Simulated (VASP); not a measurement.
The system is CaTl.

```
Ca Tl
1.0
     3.84700    0.00000    0.00000
     0.00000    3.84700    0.00000
     0.00000    0.00000    3.84700
Ca Tl
1 1
Direct
  0.00000 0.00000 0.00000
  0.50000 0.50000 0.50000
```

| Property | Result |
| --- | --- |
| Program | VASP 6.6.1 |
| Task | relaxation of cell and atoms |
| Functional | PBE |
| Potentials or basis | VASP PAW PBE potentials, release 64 (Ca_sv, Tl_d) |
| Cutoff | 600 eV |
| k mesh | 12 × 12 × 12 |
| Occupations | gaussian, width 0.1 eV |
| Spin | no spin polarisation |

At the start: pressure 1.5 GPa; volume 28.47 Å³/atom.

Question: Where does the relaxation end?

Answer: Over 3 steps the energy falls by 5.6 meV/atom and the volume is 29.71 Å³/atom (+4.4 %); space group Pm-3m (No. 221, to 0.05 Å).

Step by step:
```csv
step,energy change (eV),largest force (eV/Å),pressure (GPa),volume (Å³)
1,0.0000,0.0000,1.46,56.93
2,-0.0110,0.0000,0.18,59.10
3,-0.0112,0.0000,0.01,59.41
```

Final structure:
```yaml
crystal:
  lattice:
    - [3.90210, 0.00000, 0.00000]
    - [0.00000, 3.90210, 0.00000]
    - [0.00000, 0.00000, 3.90210]
  atoms:
    - { symbol: Ca, position: [0.00000, 0.00000, 0.00000] }
    - { symbol: Tl, position: [0.50000, 0.50000, 0.50000] }
```

The PBE cell relaxation behind this (2 atoms in its input) took 1.7 min of wall time on one MPI rank of Intel Xeon Platinum 8259CL (Skylake/Cascade Lake). Command: `mpirun -np 1 vasp_std > vasp.out`. The host was shared, so the time is rough.
